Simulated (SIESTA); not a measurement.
**SrFeO3 under changes of volume**

One of the cells (11.226 Å³/atom); the others are scaled copies at fixed shape and fractional positions:

```
CELL_PARAMETERS angstrom
3.82881 0.00000 0.00000
0.00000 3.82881 0.00000
0.00000 0.00000 3.82881
ATOMIC_POSITIONS crystal
Sr 0.00000 0.00000 0.00000
Fe 0.50000 0.50000 0.50000
O 0.50000 0.50000 0.00000
O 0.50000 0.00000 0.50000
O 0.00000 0.50000 0.50000
```

The cell is a database's computed one.

| Quantity | Value |
| --- | --- |
| Program | SIESTA 5.4.2 |
| Functional | LDA |
| Potentials or basis | PseudoDojo 0.4 standard (LDA files) |
| Basis | DZP (energy shift 0.003 Ry; two zetas on semicore shells; d shell added on Sr) |
| Grid cutoff | 800 Ry |
| Energy shift | 0.003 Ry |
| k mesh | 5 × 5 × 5 |
| Occupations | fermi-dirac, width 0.05 eV |
| Spin | collinear spin, ferromagnetic start |
| Starting moments | [0.0, 3.0, 0.0, 0.0, 0.0] μB |

```csv
volume (Å³/atom),energy over the lowest point (meV/atom),pressure (GPa),moment (μB per cell)
10.552,0.00,-0.4,3.09
10.777,3.53,-4.5,3.09
11.001,12.43,-8.1,3.09
11.226,26.14,-11.2,3.10
11.450,?,?,?
11.675,65.86,-16.1,3.22
11.899,89.22,-17.2,3.50
```

**Question.** What does the run at 11.450 Å³/atom give?

**Answer.** Energy over the lowest point 44.15 meV/atom; pressure -14.0 GPa; moment 3.12 μB per cell.

Worked out: A Birch-Murnaghan fit of order 3 (a polynomial in V^(-2/3)) to the other rows has its minimum at 10.56 Å³/atom with B0 = V·E''(V) = 236 GPa and B' = 7.5. It gives 44.34 meV/atom at 11.450 Å³/atom, against the run's 44.15, and -dE/dV = -14.1 GPa, against -14.0. The moment follows no smooth curve through the other rows.

Energies are extrapolated to zero smearing.

Caveats: short orbitals over semicore shells can move pressures by several GPa; the basis of atomic orbitals isn't converged, which shifts pressures, moduli and gaps; a cell with one magnetic atom can't hold antiferromagnetic order, which such compounds often take.

Run times: 6 of the runs behind this (LDA single point; inputs of 5 atoms) took 4 to 4.9 min of wall time each (median 4.1 min), on one thread of Intel Xeon Platinum 8488C (Sapphire Rapids). Launch command of the longest: `siesta < SrFeO3.fdf > SrFeO3.out 2>&1`. The hosts were shared with other jobs, which can slow a run.
